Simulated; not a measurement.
Input and command of a calculation (plane waves; scalar-relativistic PAW potentials unless the input names others):

```yaml
crystal:
  lattice:
    - [0.0, 0.0, 4.4631407588]
    - [3.1682734759, -3.1682734759, 0.0]
    - [3.1682734759, 3.1682734759, 0.0]
  atoms:
    - { symbol: Al, position: [0.5, 0.0, 0.5] }
    - { symbol: Al, position: [0.5, 0.5, 0.0] }
    - { symbol: Cr, position: [0.0, 0.5, 0.5], spin: 3.0 }
    - { symbol: Ga, position: [0.0, 0.0, 0.0] }
    - { symbol: "N", position: [0.7382749162, 0.25, 0.25] }
    - { symbol: "N", position: [0.7382749162, 0.75, 0.75] }
    - { symbol: "N", position: [0.2617250838, 0.75, 0.25] }
    - { symbol: "N", position: [0.2617250838, 0.25, 0.75] }
  host:
    lattice:
      - [3.1682734759, 0.0, 0.0]
      - [0.0, 3.1682734759, 0.0]
      - [0.0, 0.0, 4.4631407588]
    atoms:
      - { symbol: Al, position: [0.5, 0.5, 0.5] }
      - { symbol: Ga, position: [0.0, 0.0, 0.0] }
      - { symbol: "N", position: [0.5, 0.0, 0.7382749162] }
      - { symbol: "N", position: [0.0, 0.5, 0.2617250838] }
basis:
  ecutwfc: 420
  xc_grid: 2
kpoints:
  mp_grid: { grid: [3, 3, 3], shift: [0.0, 0.0, 0.0] }
hamiltonian:
  xc: pbe
scf:
  occupations: { method: gaussian, width: 0.01 }
  max_iter: 75
output:
  forces: true
  eigenvalues: true
magnetization:
  spin_polarized: true
relax:
  adjacent_minimum: "off"
  f_tol: 0.025
  max_steps: 45
ENCUT: 400
```

```bash
dft run input.yaml --threads 4 --pin off --max-ram 8192MiB --backend cpu --events-out ev --progress --plain --runs-dir out
```

**Question.** Will this input run?

**Answer.** The program refuses it, because of a keyword of another program (ENCUT: not typed → 400). Without that key it is accepted.

Abridged log:
```
Error: YAML parse error: error: line 44 column 1: unknown field `ENCUT`, expected one of crystal, accuracy, basis, kpoints, hamiltonian, magnetization, projection, total_charge, correlation, batch, efield, external_charges, scf, relax, neb, saddle, md, ramp, phonons, dielectric, real_time, elastic, magnetic_configurations, gw, evaluate, workflow, output, checkpoint, execution
  --> <input>:44:1
   |
42 |   f_tol: 0.025
43 |   max_steps: 45
44 | ENCUT: 400
   | ^ unknown field `ENCUT`, expected one of crystal, accuracy, basis, kpoints, hamiltonian, magnetization, projection, total_charge, correlation, batch, efield, external_charges, scf, relax, neb, saddle, md, ramp, phonons, dielectric, real_time, elastic, magnetic_configurations, gw, evaluate, workflow, output, checkpoint, execution
```